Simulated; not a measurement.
K2S:

```xyz
3
Lattice="0.0000 3.7069 3.7069 3.7069 0.0000 3.7069 3.7069 3.7069 0.0000" Properties=species:S:1:pos:R:3 pbc="T T T"
K     1.8535    1.8535    1.8535
K     5.5604    5.5604    5.5604
S     0.0000    0.0000    0.0000
```

The cell is a database's computed one.

Program: an electronic-structure code. Alike in all runs: task band structure; potentials or basis all-electron LAPW, scalar-relativistic; no spin polarisation; cell as given; k mesh 6 × 6 × 6; cutoff (eV) 119; smearing fermi-dirac 0.05 eV; basis error allowed 0.002 eV/atom.

Q: Order these runs on this cell by their band gap on the k mesh, lowest first.
A. level PBEsol
B. level LDA
C. level r2SCAN

A: B (2.10 eV), A (2.27 eV), C (2.75 eV).

Time and hardware: 3 timed runs behind this (inputs of 3 atoms) took 4.1 to 6.8 s of wall time each, on 2 threads of Intel Xeon Platinum 8375C (Ice Lake). The hosts were shared, and the program was a development build.
